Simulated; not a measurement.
LiF (Fm-3m) from a database of computed structures (r2SCAN geometry), in the program:

```yaml
crystal:
  lattice:
    - [0.00000, 1.99510, 1.99510]
    - [1.99510, 0.00000, 1.99510]
    - [1.99510, 1.99510, 0.00000]
  atoms:
    - { symbol: Li, position: [0.00000, 0.00000, 0.00000] }
    - { symbol: F, position: [0.50000, 0.50000, 0.50000] }
```

G0W0@PBE with 117 empty bands, a screening cutoff of 220 eV and an 8×8×8 mesh (PAW, contour deformation) gives 13.746 eV over the mesh points, from a PBE gap of 9.345 eV; it sums over 122 bands with 113 plane waves in the screening and a wave cutoff of 420 eV. No extrapolation in bands, cutoff or mesh was made for G0W0. Spin-unpolarised throughout; all numbers are computed.

Problem. Another run gave a Kohn-Sham gap of 9.345 eV and a G0W0 gap of 13.493 eV, summing over 52 bands with 59 plane waves in the screening and a wave cutoff of 420 eV. What was changed?

Solution. Empty bands 47, screening cutoff 120 eV. The counts of bands and plane waves show it.

Problem. Estimate the gap with mesh 12×12×12, empty bands 25, screening cutoff 80 eV.

Solution. 13.464 eV (-0.282 eV), from a Kohn-Sham gap of 9.344 eV.

Problem. Estimate the gap with starting point HSE06.

Solution. 14.732 eV (+0.986 eV), from a Kohn-Sham gap of 11.672 eV.

Problem. Estimate the gap with starting point PBE0.

Solution. 14.939 eV (+1.193 eV), from a Kohn-Sham gap of 12.431 eV.

Timing: 5 timed runs behind this (inputs of 2 atoms) needed 11 s to 7 min of wall time each (median 90 s), on one NVIDIA H100 GPU, with 4 threads of AMD EPYC 7R13 (Zen 3). The hosts were shared, and the program was a development build.
